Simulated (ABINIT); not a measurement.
The system is TaC.

```
Ta C
1.0
     0.00000    2.22300    2.22300
     2.22300    0.00000    2.22300
     2.22300    2.22300    0.00000
Ta C
1 1
Direct
  0.00000 0.00000 0.00000
  0.50000 0.50000 0.50000
```

Base run:

```yaml
Program: ABINIT 10.8.3 (patched build)
Functional: AM05
Potentials_or_basis: JTH PAW PBE v2.0
Cutoff: 626 eV
k_mesh: 10 × 10 × 10
Occupations: fermi-dirac, width 0.05 eV
Spin: no spin polarisation
```

Its results: band gap on the k mesh none (metal or under the smearing width); pressure -3.3 GPa.

Task: The run is repeated on the same cell with these changes: functional from AM05 to PBEsol. What comes out?

Result: Band gap on the k mesh none (metal or under the smearing width); pressure -1.5 GPa.

Caveats: the PAW data sets were made with another functional, which shifts forces and pressure a little.

Wall time of the runs with 2 atoms in the input: AM05 single point, 24 s; PBEsol single point, 26 s. They ran on one thread of Arm Neoverse V1. The times give a sense of scale, and aren't a controlled comparison. The hosts were shared, so the times are rough.
